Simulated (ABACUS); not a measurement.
# TiSe under changes of volume

One of the cells (17.058 Å³/atom); the others are scaled copies at fixed shape and fractional positions:

```
Se Ti
1.0
     3.55900    0.00000    0.00000
    -1.77950    3.08218    0.00000
     0.00000    0.00000    6.22000
Se Ti
2 2
Cartesian
  1.7795 1.0274 4.6650
  0.0000 2.0548 1.5550
  0.0000 0.0000 3.1100
  0.0000 0.0000 0.0000
```

| Property | Result |
| --- | --- |
| Program | ABACUS 3.10.1 |
| Functional | PBE |
| Potentials or basis | PseudoDojo NC SR 0.4.1 PBE standard |
| Cutoff | 1184 eV |
| Density cutoff | 4735 eV |
| Basis | plane waves |
| k mesh | 9 × 9 × 5 |
| Occupations | fermi-dirac, width 0.05 eV |
| Spin | no spin polarisation |

| volume (Å³/atom) | energy over the lowest point (meV/atom) | pressure (GPa) |
| --- | --- | --- |
| 16.034 | ? | ? |
| 16.375 | 40.09 | 10.4 |
| 16.716 | 21.44 | 7.3 |
| 17.058 | 8.95 | 4.6 |
| 17.399 | 1.98 | 2.1 |
| 17.740 | 0.00 | -0.1 |
| 18.081 | 2.49 | -2.1 |

**Question.** What does the run at 16.034 Å³/atom give?

**Answer.** Energy over the lowest point 65.59 meV/atom; pressure 13.8 GPa.

Worked out: A Birch-Murnaghan fit of order 3 (a polynomial in V^(-2/3)) to the other rows has its minimum at 17.72 Å³/atom with B0 = V·E''(V) = 110 GPa and B' = 4.5 at fixed shape and positions, which overstates the stiffness. It gives 65.56 meV/atom at 16.034 Å³/atom, against the run's 65.59, and -dE/dV = 13.7 GPa, against 13.8.

Energies are extrapolated to zero smearing.

Caveats: there are fewer bands than atomic start orbitals, so a level may be missed at k points of high symmetry.

Timing: 7 timed runs behind this (PBE equation of state; inputs of 4 atoms) took 46 to 49 s of wall time each (median 47 s), on 4 MPI ranks of Intel Xeon Platinum 8259CL (Skylake/Cascade Lake). Launch command: `OMP_NUM_THREADS=1 mpirun -np 4 abacus > log`. The hosts were shared with other jobs.
